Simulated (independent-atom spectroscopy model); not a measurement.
Simulated characterisation of KCu₄As₂

Density 5.9 g/cm³ (from a DFT-relaxed cell); formula mass 443 g/mol; mass fractions K 8.8 %, Cu 57.4 %, As 33.8 %.

**Photoelectron survey.** Simulated survey. Each area is atoms × Dirac-Hartree-Slater cross section × dipole angular factor (unpolarised light) × TPP-2M mean free path, with flat transmission and tabulated elemental binding energies, so there are no chemical shifts. The TPP-2M gap parameter is set to 0, which shortens the paths if the solid is an insulator. At this photon energy non-dipole terms are ignored and TPP-2M is extrapolated. Listed are full shells bound by more than 14 eV, with kinetic energy above 150 eV and area above 1 % of the strongest (a doublet is listed only if both partners pass the cuts on binding and kinetic energy, and then whole if its stronger partner passes 1 %); Auger lines and the 2s levels of N, O and F are left out, and shallow levels are bands in real solids.

Conditions: photon energy 9251.7 eV, 60° between source and analyser.

| binding energy (eV) | assignment | relative intensity |
| --- | --- | --- |
| 75.1 | Cu 3p3/2 | 6.2 |
| 77.3 | Cu 3p1/2 | 3.4 |
| 122.5 | Cu 3s | 15.2 |
| 141.2 | As 3p3/2 | 6.5 |
| 146.2 | As 3p1/2 | 3.6 |
| 204.7 | As 3s | 12.0 |
| 294.6 | K 2p3/2 | 1.1 |
| 297.3 | K 2p1/2 | 0.56 |
| 378.6 | K 2s | 5.9 |
| 932.7 | Cu 2p3/2 | 45.0 |
| 952.3 | Cu 2p1/2 | 24.6 |
| 1096.7 | Cu 2s | 96.1 |
| 1323.6 | As 2p3/2 | 42.5 |
| 1359.1 | As 2p1/2 | 23.5 |
| 1527.0 | As 2s | 68.2 |
| 3608.4 | K 1s | 57.8 |
| 8979.0 | Cu 1s | 100.0 |

**X-ray optical constants.** With n = 1 − δ + iβ, δ and β are computed by summing Henke factors over the formula unit; they are rough near edges. The attenuation length counts photoabsorption alone, and no critical angle is given where β exceeds 0.3 δ.

```
hν (eV)          δ          β  attenuation length (μm)  critical angle (°)
   72.4  3.219e-02  4.313e-02                   0.0316                   –
  91.84  2.323e-02  3.393e-02                   0.0317                   –
     92  2.318e-02  3.387e-02                   0.0317                   –
    227  1.086e-02  7.787e-03                   0.0558                   –
  676.8  1.707e-03  4.034e-04                    0.361                3.35
 2293.2  2.086e-04  4.137e-05                     1.04                1.17
 2984.3  1.238e-04  1.591e-05                     2.08               0.902
 6930.3  2.244e-05  8.464e-07                     16.8               0.384
   7630  1.834e-05  5.887e-07                     22.0               0.347
17479.3  3.668e-06  1.733e-07                     32.6               0.155
22162.9  2.286e-06  7.046e-08                     63.2               0.123
```

The total electron density is 1.61 per Å³.

**Electron-excited X-ray lines.** Line intensities are computed for a thin foil, without absorption or detector efficiency. Only a fixed set of main lines is modelled (Kα, Kβ; from Sc Lℓ, Lη, Lα, Lβ1-4,6,15, Lγ1-3; from Gd Mα and Mβ, which are rough), and Siegbahn partners within 80 eV are merged at their weighted mean. Lines under 0.5 % are left out.

Conditions: 200 keV beam, spectrum up to 20 keV.

```csv
energy (keV),assignment,relative intensity
0.811,Cu Lℓ,6.2
0.831,Cu Lη,1.5
0.929,"Cu Lα1,2",100.0
0.949,Cu Lβ1,25.7
1.022,"Cu Lβ3,4",5.1
1.120,As Lℓ,2.3
1.155,As Lη,0.87
1.282,"As Lα1,2",49.4
1.317,As Lβ1,20.9
1.384,"As Lβ3,4",2.9
3.313,"K Kα1,2",24.9
3.590,"K Kβ1,3",2.9
8.041,"Cu Kα1,2",95.5
8.905,"Cu Kβ1,3",12.8
10.532,"As Kα1,2",40.5
11.724,"As Kβ1,3",5.9
```

**X-ray fluorescence.** Calculated with the Sherman equation for a thick sample under monochromatic light: primary fluorescence only, ideal detector. Only a fixed set of main lines is modelled (Kα, Kβ; from Sc Lℓ, Lη, Lα, Lβ1-4,6,15, Lγ1-3; from Gd Mα and Mβ, which are rough), and Siegbahn partners within 80 eV are merged at their weighted mean. Lines under 1 keV or 0.3 % are left out.

Conditions: 8.048 keV photons, incidence 90°, take-off 30° from the surface.

| energy (keV) | assignment | relative intensity | depth (μm) |
| --- | --- | --- | --- |
| 1.282 | As Lα1,2 | 2.0 | 0.20 |
| 1.317 | As Lβ1 | 0.99 | 0.21 |
| 3.313 | K Kα1,2 | 100.0 | 1.3 |
| 3.590 | K Kβ1,3 | 14.1 | 1.6 |

The depth is the 1/e sampling depth of each line in this geometry.
